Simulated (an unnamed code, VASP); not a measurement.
**Two plane-wave programs on MgSe**

File INCAR:

```
SYSTEM = MgSe
ALGO = Fast ; EDIFF = 1E-7
ENCUT = 520 ; GGA = PS
ISIF = 2 ; ISMEAR = 0
LASPH = .True. ; LCHARG = .True.
LELF = .True. ; LREAL = .False.
LVHAR = .True. ; LWAVE = .False.
NBANDS = 16 ; NELM = 80
PREC = Accurate ; SIGMA = 0.05
```

Contents of KPOINTS:

```
k-points
0
Gamma
  6 6 4
  0 0 0
```

File POSCAR:

```
MgSe
1.0
    4.2200654990      0.0000000000      0.0000000000
   -2.1100327495      3.6546839278      0.0000000000
    0.0000000000      0.0000000000      6.7830314431
Mg Se
2 2
Direct
    0.6666666667      0.3333333333      0.4976091888
    0.3333333333      0.6666666667      0.9976091888
    0.6666666667      0.3333333333      0.8773908112
    0.3333333333      0.6666666667      0.3773908112
```

Input for the unnamed code:

```yaml
crystal:
  lattice:
    - [4.220065499, 0.0, 0.0]
    - [-2.1100327495, 3.6546839278, 0.0]
    - [0.0, 0.0, 6.7830314431]
  atoms:
    - { symbol: Mg, position: [0.6666666667, 0.3333333333, 0.4976091888] }
    - { symbol: Mg, position: [0.3333333333, 0.6666666667, 0.9976091888] }
    - { symbol: Se, position: [0.6666666667, 0.3333333333, 0.8773908112] }
    - { symbol: Se, position: [0.3333333333, 0.6666666667, 0.3773908112] }
basis:
  ecutwfc: 520.0
kpoints:
  mp_grid: { grid: [6, 6, 4] }
hamiltonian:
  xc: pbesol
scf:
  occupations: { method: gaussian, width: 0.05 }
output:
  forces: true
  stress: true
  eigenvalues: true
  write_density: true
  write_potential: true
  elf: true
  volumetric_format: npy
```

The cell comes from a database or a generator and needn't be the stable form of this composition.

Alike in both runs: task single point; functional PBEsol; k mesh 6 × 6 × 4; occupations gaussian, width 0.05 eV; no spin polarisation.

|  | VASP | unnamed code |
| --- | --- | --- |
| version | VASP 6.6.1 | unnamed code |
| potentials or method | VASP PAW PBE potentials, release 64 (Mg, Se) | scalar-relativistic, plane waves, PAW |
| plane-wave cutoff (eV) | 520 | 520 |
| valence electrons in the cell | 16 | 52 |

|  | VASP | unnamed code | unnamed code less VASP |
| --- | --- | --- | --- |
| gap on the k mesh at the Fermi level (eV) | 2.52 | 2.52 | -0.003 |
| least direct gap on the mesh (eV) | 2.52 | 2.52 | -0.003 |
| pressure (GPa) | 0.0 | 0.0 | -0.01 |

The two sets of potentials don't hold the same shells in valence.

Caveats: the PAW data sets were made with another functional, which shifts forces and pressure a little (VASP). A hybrid or GW would open this gap; PBEsol tends to underestimate it.

How long it took:

|  | unnamed code | VASP |
| --- | --- | --- |
| wall time | 10 s | not given |
| run on | 1 thread | 1 core |
| processor | Arm Neoverse V1 | Intel Xeon Platinum 8259CL (Skylake/Cascade Lake) |
| launch command | `dft run input.yaml --threads 1 --pin off --max-ram 2048MiB --backend cpu --events-out ev --progress --plain --runs-dir out` | `mpirun -np 1 vasp_std > vasp.out` |

Each run was timed once on a host shared with other jobs, which can slow it. A time includes anything else that the run computed. The unnamed code was a development build. These times show the scale of the cost.
